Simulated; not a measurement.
Crystal: Nb2O5.

```
Nb O
1.0
     6.50374   -1.92941    0.00000
     6.50374    1.92941    0.00000
    -0.05884    0.00000    4.01819
Nb O
2 5
Direct
  0.14652 0.14652 0.06806
  0.85348 0.85348 0.93194
  0.31490 0.31490 0.99457
  0.68510 0.68510 0.00543
  0.00000 0.00000 0.00000
  0.14904 0.14904 0.51563
  0.85096 0.85096 0.48437
```

The cell comes from a database or a generator and needn't be the stable form of this composition.

Base run:

* Program: an electronic-structure code
* Functional: PBE
* Potentials or basis: built-in PAW
* Cutoff: 420 eV (not typed: the program's choice for these potentials)
* k mesh: 5 × 5 × 5
* Occupations: fermi-dirac, width 0.05 eV
* Spin: no spin polarisation

Its results: band gap on the k mesh 2.32 eV, indirect (least direct gap 2.89 eV); pressure -2.1 GPa; largest force 0.533 eV/Å.

The run is repeated on the same cell with these changes: hubbard terms from none to Nb d U = 4 eV; hubbard projectors from none to ortho-atomic (the default). What comes out?

Band gap on the k mesh 2.71 eV, indirect (least direct gap 3.33 eV); pressure -0.9 GPa; largest force 0.333 eV/Å.

The U term pushes filled and empty states of the shell apart.

Caveats: odd divisions of the mesh miss points on the zone boundary, where band edges often lie, so the gap on the mesh can be too wide.

A k mesh can miss the band edges.

Timing: of two timed runs behind this (inputs of 7 atoms), the shorter needed 8.1 s of wall time and the longer 9 s, on 4 threads of Arm Neoverse V1 or Arm Neoverse V2. Launch command: `dft run input.yaml --threads 4 --pin off --max-ram 11264MiB --backend cpu --events-out ev --progress --plain --runs-dir out`. The hosts were shared, and the program was a development build.
